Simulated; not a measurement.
**BaO: the band gap up the ladder of functionals**

One table from this session's results is given with a row withheld; the runs are named, their logs left out.

The runs shown are made with an electronic-structure code. PAW datasets, plane waves. (Simulation; spin polarisation is off.)

### The structure to begin with

The cell was relaxed beforehand with r2SCAN.

It is cubic, Fm-3m (No. 225); a = 5.544 Å in the conventional setting, 21.30 Å³ an atom. Around Ba lie 6 O at 2.77 Å; around O lie 6 Ba at 2.77 Å.

Structure file:

```cif
data_structure
_symmetry_space_group_name_H-M 'Fm-3m'
_symmetry_Int_Tables_number 225
_cell_length_a 5.5439
_cell_length_b 5.5439
_cell_length_c 5.5439
_cell_angle_alpha 90.000
_cell_angle_beta 90.000
_cell_angle_gamma 90.000
_cell_volume 170.39
loop_
_atom_site_label
_atom_site_type_symbol
_atom_site_symmetry_multiplicity
_atom_site_Wyckoff_symbol
_atom_site_fract_x
_atom_site_fract_y
_atom_site_fract_z
_atom_site_occupancy
Ba1 Ba 4 a 0.00000 0.00000 0.00000 1
O1 O 4 b 0.50000 0.00000 0.00000 1
```

The first run:

Contents of input.yaml:

```yaml
crystal:
  lattice:
    - [0.0, 2.7719428467, 2.7719428467]
    - [2.7719428467, 0.0, 2.7719428467]
    - [2.7719428467, 2.7719428467, 0.0]
  atoms:
    - { symbol: Ba, position: [0.0, 0.0, 0.0] }
    - { symbol: O, position: [0.5, 0.5, 0.5] }
kpoints:
  mp_grid: { grid: [8, 8, 8] }
  band_path:
    path:
      - [[0.0, 0.0, 0.0], [0.5, -2.808992038627e-34, 0.5], [0.625, 0.25, 0.625]]
      - [[0.375, 0.375, 0.75], [0.0, 0.0, 0.0], [0.5, 0.5, 0.5], [0.5, 0.25, 0.75], [0.5, -2.808992038627e-34, 0.5]]
    npoints: 10
hamiltonian:
  xc: pbe
scf:
  occupations: { method: fermi_dirac, width: 0.02 }
  n_extra_bands: 4
output:
  forces: true
  stress: true
  eigenvalues: true
  write_density: true
  write_potential: true
  elf: true
  volumetric_format: npy
```

On the command line:

```sh
$ dft run input.yaml --threads 2 --pin off --max-ram 2211MiB --backend cpu --events-out ev --progress --plain --runs-dir out
```

Among the steps run: PBE band path; r2SCAN; HSE06; Single point with PBE+SOC; PBE0; LDA at the same geometry; G0W0 on PBE; One-shot GW from PBE; DDH-PBE0 at the same geometry; HSE06+SOC at the same geometry; r2SCANh; r2SCAN0 at the same geometry.

One table of the session follows, with a row left open; its other results are not shown here.

```
                     level  gap (eV)
                       PBE      2.05
                    r2SCAN         ?
                     HSE06      3.32
                   PBE+SOC      2.01
                      PBE0      4.05
                       LDA      1.91
G0W0@PBE (127 empty bands)      3.10
G0W0@PBE (315 empty bands)      3.29
                  DDH-PBE0      3.96
                 HSE06+SOC      3.28
                   r2SCANh      3.12
                   r2SCAN0      4.27
```

Estimate the missing values for r2SCAN.

Worked estimate for «gap (eV)». Against the share of exact exchange, r2SCANh (0.1, 3.12), r2SCAN0 (0.25, 4.27) give a slope of 7.67 per unit share; at 0 the line stands at 2.35.

As computed: gap (eV): 2.38. In «gap (eV)» the line misses by -0.03.

Meshes: PBE 8×8×8, r2SCAN 8×8×8, HSE06 6×6×6, PBE+SOC 8×8×8, PBE0 6×6×6, LDA 8×8×8, DDH-PBE0 6×6×6, HSE06+SOC 4×4×4, r2SCANh 6×6×6, r2SCAN0 6×6×6

In words: LDA gives the least gap, 1.91 eV, and r2SCAN0 the largest, 4.27 eV. PBE reaches 62 % of the G0W0@PBE value, and r2SCAN 72 %. PBE0 lies 0.73 eV above HSE06, which differs from it by screening the long-range exchange. No extrapolation in bands, cutoff or mesh was made for G0W0.

Limits of these values: Warnings in the runs' records: stress exchange threshold loose, stress scf threshold loose.

Time and hardware: 12 timed runs behind this (inputs of 2 atoms) needed 0.82 to 72 s of wall time each (median 39 s), on 2 threads of Arm Neoverse V2. Among them: LDA single point, 0.82 s; PBE band structure, 1.1 s; r2SCAN single point, 1.7 s; HSE06 single point, 49 s; r2SCANh single point, 52 s; r2SCAN0 single point, 53 s. This isn't a like-for-like benchmark. The hosts were shared, so the times are rough. The program was a development build.
